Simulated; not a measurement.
# ZrSeS (P3m1): a series of runs

The runs below take ZrSeS through density of states, with PBEsol, PBEsol+U.

Program: an electronic-structure code. These are calculated values, not measurements. Logs are shortened: lines on timing, memory, paths and dates and some standing lists are left out, and cuts for length are marked.

### Step 1. Starting point

Symmetry: P3m1, No. 156, trigonal system. The conventional cell has a = 3.750 Å, b = 3.750 Å, c = 6.235 Å, α = 90.00°, β = 90.00°, γ = 120.00°. Zr (site symmetry 3m) has 3 S at 2.57 Å and 3 Se at 2.70 Å as nearest neighbours. Se (site symmetry 3m) is surrounded by 3 Zr at 2.70 Å. Around S (site symmetry 3m) lie 3 Zr at 2.57 Å.

The cell comes from a database or a generator and needn't be the stable form of this composition.

### Step 2. Density of states, PBEsol

input.yaml reads:

```yaml
crystal:
  lattice:
    - [3.7500238339, 0.0, 0.0]
    - [-1.8750119169, 3.2476159049, 0.0]
    - [0.0, 0.0, 6.2348208942]
  atoms:
    - { symbol: Zr, position: [0.0, 0.0, 0.01250955] }
    - { symbol: Se, position: [0.6666666667, 0.3333333333, 0.75337843] }
    - { symbol: S, position: [0.3333333333, 0.6666666667, 0.23411203] }
kpoints:
  mp_grid: { grid: [8, 8, 5] }
scf:
  occupations: { method: fermi_dirac, width: 0.05 }
hamiltonian:
  xc: pbesol
  pseudopotentials: { kind: all_electron, lapw: { basis_error: 0.002 } }
output:
  forces: true
  stress: true
  eigenvalues: true
  dos: { projected: false, de: 0.1, e_range: [-10, 8] }
```

Potentials or basis: all-electron LAPW, scalar-relativistic.

Launch:

```sh
dft run input.yaml --threads 2 --pin off --max-ram 8192MiB --backend cpu --events-out ev --progress --plain --runs-dir out
```

What it wrote:

```text
Warning: RAYON_NUM_THREADS=2 ignored (pool sized by the plan → 2); use --threads N
LAPW: plane waves up to 7.470 Å⁻¹, error target 2.0e-3 eV per atom; small_component_spin mean_spin; S in spheres of 1.203 Å, 14 of its electrons in bands, Dirac shells []; Se in spheres of 1.336 Å, 24 of its electrons in bands, Dirac shells []; Zr in spheres of 1.366 Å, 28 of its electrons in bands, Dirac shells [] (how accurate: hamiltonian.pseudopotentials.lapw.basis_error, Limitations)
Engine: dft, x86_64-unknown-linux-gnu
Pseudopotentials: kind: all_electron
Pseudopotential: Zr, LAPW, valence charge 28, lapw/all_electron/scalar/gaussian/Zr, Koelling and Harmon's equation, gaussian nucleus
Pseudopotential: Se, LAPW, valence charge 24, lapw/all_electron/scalar/gaussian/Se, Koelling and Harmon's equation, gaussian nucleus
Pseudopotential: S, LAPW, valence charge 14, lapw/all_electron/scalar/gaussian/S, Koelling and Harmon's equation, gaussian nucleus
Functional definition: PBEsol
  exchange = pbesol_x
  correlation = pbesol_c
Crystal: 3 atoms, lattice volume = 75.932 Å³
Basis set: ecut = 212.62302770575403 eV, 549 PW (Γ), exchange–correlation at level 2
Bands: 40, of which v1, the nominal top of the filled ones, is band 33 counted from 1 (32 counted from 0)
Symmetry: 6 space group operations
Space group: P3m1 (ITA 156), of the structure as read, at distance tolerance 4.2e-5 Å
k-points: 40 of 320 (time reversal used)
Non-local potential: Zr, projectors of the file, none
Non-local potential: Se, projectors of the file, none
Non-local potential: S, projectors of the file, none
Initial density: superposition of atomic densities (chi_scale 0.1, normalization cell, long waves kept (reshape's long-wave potential 0.16 eV rms))
Initial wavefunctions: plane waves of lowest kinetic energy (no species holds an atomic orbital)
Functional: x = pbesol(κ = 0.804, μ = 0.12345679012345678), c = pbesol(β = 0.046)
iter 1 solved again at ethr=2.50e-3 eV; its pass at ethr=1.00e-1 eV (dr2=1.65e0 eV) is discarded
SCF iter   1: F=—  HF=-174803.228525 eV  |F-HF|=—  |Δ(HF+E_count)|=         —  Δρ=3.77e-2  dr2=1.65e0  ethr=2.50e-3  ⟨swp⟩=2.0  Hψ=10330  notcnv=0
preconditioner: auto → Resta (q_TF=auto, 2.665 Å⁻¹)  ε∞=4.1  [insulator: Δε(μ)=1.312 eV  Ē_g=9.641 eV  σ=0.050 eV  W_gap=1.00  n_scr=22 (ndim 8)  ℏωp=17.0 eV  f_vac=0.164  D(μ)=0.00/eV (n_scr^D=0)  ε∞_Penn≈4.1]
SCF iter   2: F=—  HF=-174802.677961 eV  |F-HF|=—  |Δ(HF+E_count)|=   5.51e-1  Δρ=1.51e-2  dr2=3.75e-1  ethr=2.50e-3  ⟨swp⟩=2.0  Hψ=5039  notcnv=0
SCF iter   3: F=—  HF=-174802.626939 eV  |F-HF|=—  |Δ(HF+E_count)|=   5.10e-2  Δρ=1.02e-2  dr2=1.26e-1  ethr=5.69e-4  ⟨swp⟩=2.5  Hψ=4952  notcnv=0
iter 4 solved again at ethr=1.02e-5 eV; its pass at ethr=1.91e-4 eV (dr2=6.73e-3 eV) is discarded
SCF iter   4: F=—  HF=-174802.608797 eV  |F-HF|=—  |Δ(HF+E_count)|=         —  Δρ=2.08e-3  dr2=6.72e-3  ethr=1.02e-5  ⟨swp⟩=2.0  Hψ=8166  notcnv=0
the basis was enlarged: its passes take 125.3 KiB over the memory plan, 2 of 2 planned eigensolver slots
SCF iter   5: F=—  HF=-174802.610621 eV  |F-HF|=—  |Δ(HF+E_count)|=   1.82e-3  Δρ=8.30e-4  dr2=1.28e-3  ethr=1.02e-5  ⟨swp⟩=2.0  Hψ=4768  notcnv=0
SCF iter   6: F=—  HF=-174802.610404 eV  |F-HF|=—  |Δ(HF+E_count)|=   2.16e-4  Δρ=3.87e-4  dr2=1.55e-4  ethr=1.94e-6  ⟨swp⟩=2.0  Hψ=4766  notcnv=0
SCF iter   7: F=—  HF=-174802.610609 eV  |F-HF|=—  |Δ(HF+E_count)|=   2.04e-4  Δρ=1.10e-4  dr2=1.98e-5  ethr=2.35e-7  ⟨swp⟩=3.0  Hψ=4951  notcnv=0
SCF iter   8: F=—  HF=-174802.610640 eV  |F-HF|=—  |Δ(HF+E_count)|=   3.14e-5  Δρ=3.06e-5  dr2=1.36e-6  ethr=3.00e-8  ⟨swp⟩=3.0  Hψ=5032  notcnv=0
SCF iter   9: F=—  HF=-174802.610643 eV  |F-HF|=—  |Δ(HF+E_count)|=   2.65e-6  Δρ=9.45e-6  dr2=1.01e-7  ethr=2.07e-9  ⟨swp⟩=3.0  Hψ=5028  notcnv=0
SCF iter  10: F=-174802.610643 eV  HF=-174802.610643 eV  |F-HF|=6.96e-9  |Δ(HF+E_count)|=   1.48e-7  Δρ=3.18e-6  dr2=1.40e-8  ethr=1.54e-10  ⟨swp⟩=3.0  Hψ=5032  notcnv=0
SCF 1 converged in 10 iterations: F = -174802.610643 eV  dr2 = 1.40e-8
SCF converged after 10 iterations
Free energy (F): -174802.610643 eV
Harris-Foulkes:  -174802.610643 eV  (|F-HF|=6.96e-9)
Internal energy: -174802.610590 eV  (E = F + TS)
E sigma→0 (E₀):  -174802.610616 eV
Entropy (-TS):   -0.000053 eV (-0.018 meV/atom)
Fermi energy:    8.555743 eV
--- Per-component energies (eV) ---
  E_band       = -6422.088270
  E_kinetic    = 179615.930340
  E_xc         = -6084.755244
  E_electrostatic = -348333.785686  (all electrons and nuclei)
  E_smearing   = -0.000053  (= −TS)
  E_closure    = 0.000000  (closes the sum)
  E_atoms      = -174782.214470  (free atoms, spherical and without spin; not in F)
  Σ components = -174802.610643   (vs F -174802.610643, Δ=0.00e0)
  Basis errors (estimates in eV, not in F): energy 8.1e-4 per atom: plane waves 6.5e-4 (3.8e-4 summed), levels above the bands 2.6e-67, relativity 8.1e-8, radial functions 1.6e-4, core shells 1.3e-6; eigenvalues (radial functions only) 3.6e-6; not estimated: angular momenta, meshes, grids; target (lapw.basis_error) 2.0e-3; muffin-tin radii S 1.203 Å, Se 1.336 Å, Zr 1.366 Å
--- Forces (eV/Å), atoms counted from 1 ---
  atom   1  Zr     0.00000000    -0.00000000     0.08826518
  atom   2  Se     0.00000000    -0.00000000     0.08762418
  atom   3  S     -0.00000000     0.00000000    -0.17589369
  max |Σ_I F_I| component: 4.32e-6 eV/Å
--- Stress (GPa, compression-positive) ---
       -2.990182      -0.000000      -0.000000
       -0.000000      -2.990182       0.000000
       -0.000000       0.000000      -1.308220
  P = ⅓ Tr σ = -2.4295 GPa (-24.295 kbar)
--- Band table (eV; the first three rows and the last of 40) ---
  k-point 0: bands = ["-303.7105", "-303.7105", "-303.7087", "-198.2513", "-196.1778", "-161.1507", "-161.1507", "-161.1501", "-161.1293", "-161.1293", "-141.2330", "-141.2270", "-141.2270", "-137.9188", "-137.9188", "-137.9109", "-40.9374", "-38.3594", "-38.3594", "-38.3521", "-38.3521", "-38.3478", "-19.0168", "-18.8938", "-18.8938", "-4.6656", "-3.4068", "3.7746", "5.3536", "5.3536", "8.0316", "8.2485", "8.2485", "9.4679", "9.4679", "10.1665", "12.8639", "12.8639", "13.0721", "13.6630"]
  k-point 1: bands = ["-303.7105", "-303.7105", "-303.7087", "-198.2513", "-196.1778", "-161.1507", "-161.1507", "-161.1501", "-161.1293", "-161.1293", "-141.2330", "-141.2270", "-141.2270", "-137.9188", "-137.9188", "-137.9109", "-40.9374", "-38.3594", "-38.3594", "-38.3521", "-38.3521", "-38.3478", "-19.0169", "-18.8938", "-18.8938", "-4.6112", "-3.4923", "4.0082", "5.3621", "5.3621", "7.4766", "8.2128", "8.2128", "9.4605", "9.4605", "10.3358", "12.9593", "12.9593", "13.4456", "13.8954"]
  k-point 2: bands = ["-303.7105", "-303.7105", "-303.7087", "-198.2513", "-196.1778", "-161.1507", "-161.1507", "-161.1501", "-161.1293", "-161.1293", "-141.2330", "-141.2270", "-141.2270", "-137.9188", "-137.9188", "-137.9109", "-40.9374", "-38.3594", "-38.3594", "-38.3521", "-38.3521", "-38.3478", "-19.0170", "-18.8938", "-18.8938", "-4.5030", "-3.6493", "4.5227", "5.3761", "5.3761", "6.5958", "8.1563", "8.1563", "9.4485", "9.4485", "10.4716", "13.1210", "13.1210", "13.8164", "14.7799"]
  k-point 39: bands = ["-303.7105", "-303.7105", "-303.7087", "-198.2513", "-196.1778", "-161.1507", "-161.1507", "-161.1501", "-161.1293", "-161.1293", "-141.2330", "-141.2270", "-141.2270", "-137.9188", "-137.9188", "-137.9109", "-40.9228", "-38.3590", "-38.3581", "-38.3522", "-38.3518", "-38.3473", "-19.0665", "-19.0074", "-18.9635", "-3.5718", "-3.3857", "4.2958", "4.6921", "5.2670", "5.9948", "6.2282", "6.5934", "9.9437", "10.7227", "10.9365", "12.8170", "13.6627", "15.3080", "15.9781"]
```

Wall time 18 s (2 threads of Intel Xeon Platinum 8259CL at 2.50GHz (Skylake/Cascade Lake), shared host); peak memory 0.4 GiB.

Results:

- Free energy: -174802.6106 eV
- Pressure: -2.4 GPa
- Largest force: 0.176 eV/Å
- Band gap on the k mesh: 0.65 eV, indirect (least direct gap 1.22 eV)

Forces in eV/Å, atoms in the order of the input:
```
Zr   0.000  0.000  0.088
Se   0.000  0.000  0.088
S    0.000  0.000 -0.176
```

Levels at points of the mesh, in eV from the valence-band top:
```csv
k point,band 31,band 32,band 33,band 34,band 35,band 36
"(0.00, 0.00, 0.00)",-0.22,0.00,0.00,1.22,1.22,1.92
"(0.00, -0.50, 0.00)",-2.62,-1.86,-1.17,0.79,2.78,3.05
```

States per cell in windows of 1 eV (zero at the valence-band top; states under -8 eV left out):
| from (eV) | total |
| --- | --- |
| -8.0 | 0.00 |
| -7.0 | 0.00 |
| -6.0 | 0.00 |
| -5.0 | 0.77 |
| -4.0 | 3.17 |
| -3.0 | 3.86 |
| -2.0 | 2.87 |
| -1.0 | 1.33 |
| 0.0 | 0.21 |
| 1.0 | 2.10 |
| 2.0 | 3.26 |
| 3.0 | 0.45 |
| 4.0 | 2.87 |
| 5.0 | 1.24 |
| 6.0 | 1.38 |
| 7.0 | 2.26 |

Caveat: an odd mesh through Γ misses points on the zone boundary, where band edges often lie; this functional lacks dispersion, which binds the layers, so the pressure and a relaxed spacing across them are unreliable. PBEsol gaps usually lie below the measured ones, often by a third to a half.

### Step 3. Density of states, PBEsol+U

input.yaml: that of step 2 with these lines changed.

```diff
@@ -16,2 +16,6 @@
   pseudopotentials: { kind: all_electron, lapw: { basis_error: 0.002 } }
+  hubbard:
+    sites: [{ species: Zr, l: d, u_eff: 2 }]
+    double_counting: fll
+    projectors: ortho-atomic
 output:
@@ -21 +25,2 @@
   dos: { projected: false, de: 0.1, e_range: [-10, 8] }
+  hubbard: {}
```

Potentials or basis: all-electron LAPW, scalar-relativistic.

Launch:

```sh
dft run input.yaml --threads 2 --pin off --max-ram 8192MiB --backend cpu --events-out ev --progress --plain --runs-dir out
```

It took 28 s on 2 threads of Intel Xeon Platinum 8259CL at 2.50GHz (Skylake/Cascade Lake), shared host; peak memory 0.46 GiB.

The run converged. Its results:

| Quantity | Value |
| --- | --- |
| Free energy | -174800.7318 eV |
| Pressure | -0.8 GPa |
| Largest force | 0.038 eV/Å |
| Band gap on the k mesh | 0.93 eV, indirect (least direct gap 1.52 eV) |

Forces in eV/Å, atoms in the order of the input:
```
Zr   0.000  0.000  0.031
Se   0.000  0.000  0.007
S    0.000  0.000 -0.038
```

Stress tensor (GPa, compression positive):
```
-1.01  0.00  0.00
 0.00 -1.01  0.00
 0.00  0.00 -0.52
```

Levels at points of the mesh, in eV from the valence-band top:
```csv
k point,band 30,band 31,band 32,band 33,band 34,band 35,band 36,band 37
"(0.00, 0.00, 0.00)",-2.88,-0.21,0.00,0.00,1.52,1.52,2.16,4.61
"(0.00, -0.50, 0.00)",-2.63,-2.53,-1.87,-1.18,1.06,3.04,3.29,5.13
```

States per cell in windows of 1 eV (zero at the valence-band top; states under -8 eV left out):
| from (eV) | total |
| --- | --- |
| -8.0 | 0.00 |
| -7.0 | 0.00 |
| -6.0 | 0.00 |
| -5.0 | 0.76 |
| -4.0 | 3.20 |
| -3.0 | 3.87 |
| -2.0 | 2.88 |
| -1.0 | 1.28 |
| 0.0 | 0.01 |
| 1.0 | 2.03 |
| 2.0 | 2.42 |
| 3.0 | 1.61 |
| 4.0 | 2.99 |
| 5.0 | 1.14 |
| 6.0 | 1.62 |
| 7.0 | 2.06 |

Caveat: an odd mesh through Γ misses points on the zone boundary, where band edges often lie; this functional lacks dispersion, which binds the layers, so the pressure and a relaxed spacing across them are unreliable.
